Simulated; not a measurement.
Runs of the program on BiBrO. It takes space group P4/nmm (No. 129, tetragonal). The conventional cell has a = 3.916 Å, b = 3.916 Å, c = 8.077 Å, α = 90.00°, β = 90.00°, γ = 90.00°. Bi (site symmetry 4mm) has 4 O at 2.32 Å as nearest neighbours. Around Br (site symmetry 4mm) lie 4 Bi at 3.18 Å and 4 O at 3.42 Å. O (site symmetry -4m2) has 4 Bi at 2.32 Å as nearest neighbours.

| task | level | cell | smearing | gap on the mesh (eV) | pressure (GPa) | relaxed volume (Å³/atom) | largest force (eV/Å) |
| --- | --- | --- | --- | --- | --- | --- | --- |
| relaxation of cell and atoms | RPBE+D4 | relaxed | fermi-dirac 0.05 eV | 2.21 | 0.0 | 20.54 | - |
| relaxation of cell and atoms | revPBE+D3(BJ) | relaxed | fermi-dirac 0.05 eV | (a) | 0.0 | 20.58 | 0.01 |
| relaxation of cell and atoms | BLYP+D3(BJ) | relaxed | fermi-dirac 0.05 eV | 2.23 | 0.0 | 20.92 | - |
| single point | PBE | as given | gaussian 0.015 eV | 2.18 | 4.0 | - | 0.41 |
| relaxation of cell and atoms | revPBE+D4 | relaxed | fermi-dirac 0.05 eV | 2.21 | 0.0 | 20.67 | - |
| relaxation of cell and atoms | BLYP+D4 | relaxed | fermi-dirac 0.05 eV | 2.23 | 0.0 | 21.21 | - |
| relaxation of cell and atoms | RPBE+D3(BJ) | relaxed | fermi-dirac 0.05 eV | (b) | 0.0 | 17.23 | - |

Alike in all rows: potentials or basis built-in PAW; no spin polarisation; k mesh 7 × 7 × 4; cutoff (eV) 420.

Q: Fill in the values left out.

A: (a) 2.22; (b) 2.29.

Caveats: odd divisions of the mesh miss points on the zone boundary, where band edges often lie, so the gap on the mesh can be too wide; spin-orbit coupling is left out, which as a rule narrows the gap of such compounds by several tenths of an eV; the plane-wave basis is chosen anew once the cell has moved, so the energies of steps on either side of that aren't comparable (some runs); the PAW data sets come from PBE, with cores solved anew for the run's functional, which leaves a small shift of forces and pressure (some runs); the volume moved by over 15 % (some runs); the volume moved by -17 % from the deposited cell, more than functionals usually miss (some runs).

A k mesh can miss the band edges, and the runs leave out spin-orbit coupling on Bi, Br.

Wall times with 6 atoms in the input: PBE single point, 2.9 s; RPBE+D4 cell relaxation, 19 s; revPBE+D3(BJ) cell relaxation, 20 s; revPBE+D4 cell relaxation, 22 s; BLYP+D3(BJ) cell relaxation, 24 s; RPBE+D3(BJ) cell relaxation, 26 s; BLYP+D4 cell relaxation, 28 s. They ran on 2 threads of Intel Xeon 6975P-C (Granite Rapids). Launch command: `dft run input.yaml --threads 2 --pin off --max-ram 5632MiB --backend cpu --events-out ev --progress --plain --runs-dir out`. This isn't a like-for-like benchmark. The hosts were shared, so the times are rough. The program was a development build.
